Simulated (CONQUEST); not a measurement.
Write the native input for CONQUEST 1.3 that does the following.

```yaml
Task: single point
Functional: PBE
Potentials_or_basis: PseudoDojo NC PBE, DZP, grid cutoff 150 Ha
k_mesh: 8 × 6 × 5
Occupations: fermi-dirac, width 0.05 eV
Spin: no spin polarisation
Solver: diagonalisation
SCF_tolerance: 1e-06
```

Crystal: Ag2O.

```
CELL_PARAMETERS angstrom
3.21547 0.00000 0.00000
0.00000 4.98855 0.00000
0.00000 0.00000 5.56935
ATOMIC_POSITIONS crystal
Ag 0.00000 0.71262 0.66667
Ag 0.50000 0.71262 0.16667
Ag 0.00000 0.28738 0.33333
Ag 0.50000 0.28738 0.83333
O 0.00000 0.00000 0.00000
O 0.50000 0.00000 0.50000
```

The cell comes from a database or a generator and needn't be the stable form of this composition.

One way to write it, as run:

Conquest_input

```
IO.Title Ag2O
IO.Coordinates coords.dat
IO.FractionalAtomicCoords T
IO.Iprint 2
IO.Iprint_init 1
General.NumberOfSpecies 2
General.PseudopotentialType hamann
AtomMove.TypeOfRun static
AtomMove.FullStress T
Grid.GridCutoff 150
DM.SolutionMethod diagon
Diag.MPMesh T
Diag.GammaCentred T
Diag.MPMeshX 8
Diag.MPMeshY 6
Diag.MPMeshZ 5
Diag.kT 0.00183747
minE.SCTolerance 1e-6
SC.MaxIters 100
IO.AtomChargeOutput T
IO.DumpChargeDensity T
IO.DumpESPot T
%block ChemicalSpeciesLabel
1 107.870 Ag
2 16.000 O
%endblock
```

coords.dat

```
    6.0763539052     0.0000000000     0.0000000000
    0.0000000000     9.4269875898     0.0000000000
    0.0000000000     0.0000000000    10.5245536868
6
  0.0000000000   0.7126210000   0.6666666670 1 T T T
  0.5000000000   0.7126210000   0.1666666670 1 T T T
  0.0000000000   0.2873790000   0.3333333330 1 T T T
  0.5000000000   0.2873790000   0.8333333330 1 T T T
  0.0000000000   0.0000000000   0.0000000000 2 T T T
  0.5000000000   0.0000000000   0.5000000000 2 T T T
```

Potentials or basis: PseudoDojo NC PBE, DZP, grid cutoff 150 Ha.

Command:

```console
$ OMP_NUM_THREADS=1 Conquest
```

It gave:

```json
{
  "Pressure": "0.3 GPa",
  "Largest force": "0.116 eV/Å",
  "Band gap on the k mesh": "none (metal or under the smearing width)",
  "Mulliken charges": "Ag +0.34; O -0.68 e"
}
```

Caveat: Mulliken charges move with the basis; the box holds several primitive cells, so bands are folded and the points are those of the box's own zone; the basis of atomic orbitals isn't converged, which shifts pressures, moduli and gaps.

Wall time 4.1 min on 1 thread of Intel(R) Xeon(R) Platinum 8259CL CPU @ 2.50GHz (Skylake/Cascade Lake) (shared host), peak memory 1.3 GiB.
